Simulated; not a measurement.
From SnO2 to SiO2

These are results of DFT PBE+D3(BJ), scalar-relativistic, plane waves, PAW, not measurements. Settings: cutoff 420 eV, Γ-centred meshes spaced at most about 0.3 Å⁻¹ (2π included), Gaussian smearing. No spin polarisation.

Energies over the elements count from the elements' standard structures at the same level (O₂ as a molecule), with no fitted energy shifts. The references include grey tin.

SnO2 in the cadmium iodide type (P-3m1 (No. 164); invented) has a = 3.216 Å, c = 4.594 Å, 13.72 Å³/atom, shortest distance 2.11 Å (Sn–O), formation energy -1.535 eV/atom, a gap of 1.87 eV on its mesh:

```yaml
crystal:
  lattice:
    - [3.21639, 0.00000, 0.00000]
    - [-1.60819, 2.78547, 0.00000]
    - [0.00000, 0.00000, 4.59427]
  atoms:
    - { symbol: Sn, position: [0.00000, 0.00000, 0.50000] }
    - { symbol: O, position: [0.33333, 0.66667, 0.71998] }
    - { symbol: O, position: [0.66667, 0.33333, 0.28002] }
```

Question: The element Si takes the place of Sn, and the cell is relaxed in the same type. What changes?

Answer: SiO2 (invented) has a = 2.687 Å, c = 4.603 Å, 9.59 Å³/atom, shortest distance 1.80 Å (Si–O), formation energy -2.536 eV/atom, a gap of 6.15 eV on its mesh. The volume per atom changes by -30.1 % and the formation energy by -1.001 eV/atom (from unrounded values). The gap widens by 4.28 eV. The covalent radius goes from 1.39 Å (Sn) to 1.11 Å (Si), a change of -0.28 Å, and the nearest contact of that site goes from 2.11 Å (Sn–O) to 1.80 Å (Si–O); the electronegativity goes from 1.96 to 1.90. The lowest form of SnO2 computed here is another, rutile type, P4_2/mnm (Materials Project, matches COD), 191 meV/atom lower. The lowest form of SiO2 computed here is another, P3_221 (COD), 272 meV/atom lower.

```
CELL_PARAMETERS angstrom
2.68655 0.00000 0.00000
-1.34327 2.32662 0.00000
0.00000 0.00000 4.60303
ATOMIC_POSITIONS crystal
Si 0.00000 0.00000 0.50000
O 0.33333 0.66667 0.69894
O 0.66667 0.33333 0.30106
```

Kohn–Sham gaps at this level usually fall short of measured ones. A cell with a lower form of its own composition isn't stable at this level. Some candidate types were left out of the draw beforehand, so a known form may be missing.

Replacing Sn with Si shrinks the layers but not their stacking period: a falls from 3.216 to 2.687 Å, while c barely moves. The coordinates show each layer thinning as the space between layers widens, which leaves the O···O contact across it almost unchanged. That contact is probably set by the balance of closed-shell repulsion and attraction between the oxide sheets, the latter depending partly on the dispersion term.

The nearly equal electronegativities can't account for the wider gap or the more negative formation energy. The likelier reason is the compact Si valence shell, which overlaps more strongly with O 2p, strengthening the bonds and pushing the antibonding, cation s-derived conduction states upwards.

Stronger bonding to oxygen doesn't make this layer a better host for Si. Its octahedral site suits Sn, which is also octahedral in rutile, whereas Si favours the tetrahedra of the quartz-type form. The 272 meV/atom penalty therefore includes a change of coordination that the 191 meV/atom for SnO2 does not.
